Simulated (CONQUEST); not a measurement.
## HfS2 under changes of volume

One of the cells (23.157 Å³/atom); the others are scaled copies at fixed shape and fractional positions:

```xyz
6
Lattice="3.6397 0.0000 0.0000 0.0000 6.0556 0.0000 0.0000 0.0000 6.3041" Properties=species:S:1:pos:R:3 pbc="T T T"
Hf    0.0000    0.0000    0.0000
Hf    1.8198    0.0000    3.1520
S     0.0000    1.4294    4.2027
S     1.8198    1.4294    1.0507
S     0.0000    4.6262    2.1014
S     1.8198    4.6262    5.2534
```

The cell is a database's computed one.

* Program: CONQUEST 1.3
* Functional: PBE
* Potentials or basis: PseudoDojo NC PBE, SZP, grid of 36 × 60 × 60 points
* k mesh: 7 × 5 × 4
* Occupations: fermi-dirac, width 0.05 eV
* Spin: no spin polarisation

| volume (Å³/atom) | energy over the lowest point (meV/atom) | pressure (GPa) | gap on the mesh (eV) | largest force (eV/Å) |
| --- | --- | --- | --- | --- |
| 21.768 | ? | ? | ? | ? |
| 22.231 | 30.69 | 6.9 | 1.02 | 1.164 |
| 22.694 | 14.22 | 4.5 | 1.04 | 0.868 |
| 23.157 | 4.26 | 2.4 | 1.06 | 0.600 |
| 23.620 | 0.00 | 0.6 | 1.08 | 0.355 |
| 24.084 | 0.95 | -1.1 | 1.09 | 0.126 |
| 24.547 | 6.76 | -2.8 | 1.11 | 0.093 |

Task: What does the run at 21.768 Å³/atom give?

Result: Energy over the lowest point 54.41 meV/atom; pressure 9.5 GPa; gap on the mesh 1.00 eV; largest force 1.475 eV/Å.

Worked out: A Birch-Murnaghan fit of order 3 (a polynomial in V^(-2/3)) to the other rows has its minimum at 23.76 Å³/atom with B0 = V·E''(V) = 90 GPa and B' = 4.0 at fixed shape and positions, which overstates the stiffness. It gives 54.16 meV/atom at 21.768 Å³/atom, against the run's 54.41, and -dE/dV = 9.4 GPa, against 9.5. A straight line through the other rows of the gap, of slope 0.894 eV per unit of ln V, extrapolates to 1.00 eV, against the run's 1.00.

Energies are extrapolated to zero smearing.

Caveats: the atomic basis is small; spin-orbit coupling is left out, which moves the levels of the heavy elements; an odd mesh through Γ misses points on the zone boundary, where band edges often lie; this functional lacks dispersion, which binds the layers, so the pressure and a relaxed spacing across them are unreliable; the basis of atomic orbitals isn't converged, which shifts pressures, moduli and gaps; forces of over 1 eV/Å show positions far from the minimum, so gaps and moduli don't describe the material at rest (some runs).

Run times: 7 timed runs behind this (PBE equation of state) needed 52 s to 1.8 min of wall time each (median 77 s), on one thread of Intel Xeon Platinum 8259CL (Skylake/Cascade Lake). Launch command: `Conquest`. The hosts were shared with other jobs, which can slow a run.
